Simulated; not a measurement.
Space group P4/mmm (No. 123). a = 3.904 Å, b = 3.904 Å, c = 3.664 Å, α = 90.00°, β = 90.00°, γ = 90.00°
| atom | site | symmetry | x | y | z |
| --- | --- | --- | --- | --- | --- |
| Ti | 1a | 4/mmm | 0.0000 | 0.0000 | 0.0000 |
| O | 1b | 4/mmm | 0.0000 | 0.0000 | 0.5000 |
| F | 2f | mmm. | 0.5000 | 0.0000 | 0.0000 |

Equation of state of this TiOF₂ structure (not necessarily the ground state), with shape and atoms relaxed at each volume where symmetry leaves them free. Level of theory: DFT r2SCAN, scalar-relativistic, plane waves, PAW.

Plane waves to 500 eV, a k mesh through Γ of 8×8×8 on the computed 4-atom cell and Gaussian smearing (0.02 eV); no spin polarisation.

```
V (Å³/atom) E − E(largest V) (meV/atom) P (GPa) gap on mesh (eV)
     13.121                         5.17    10.01              2.62
     13.540                       -13.71     4.59              2.64
     13.959                       -19.57     0.02              2.58
     14.378                       -14.43    -3.84              2.51
     14.796                         0.00    -7.11              2.45
```

Problem. Fit a third-order Birch–Murnaghan equation to E(V).

Solution. V0 = 13.96 Å³/atom, B0 = 140 GPa, B0' = 4.6.

Cost: 5 runs of about 3.6 core-minutes in all, on Arm Neoverse V2 (shared hosts).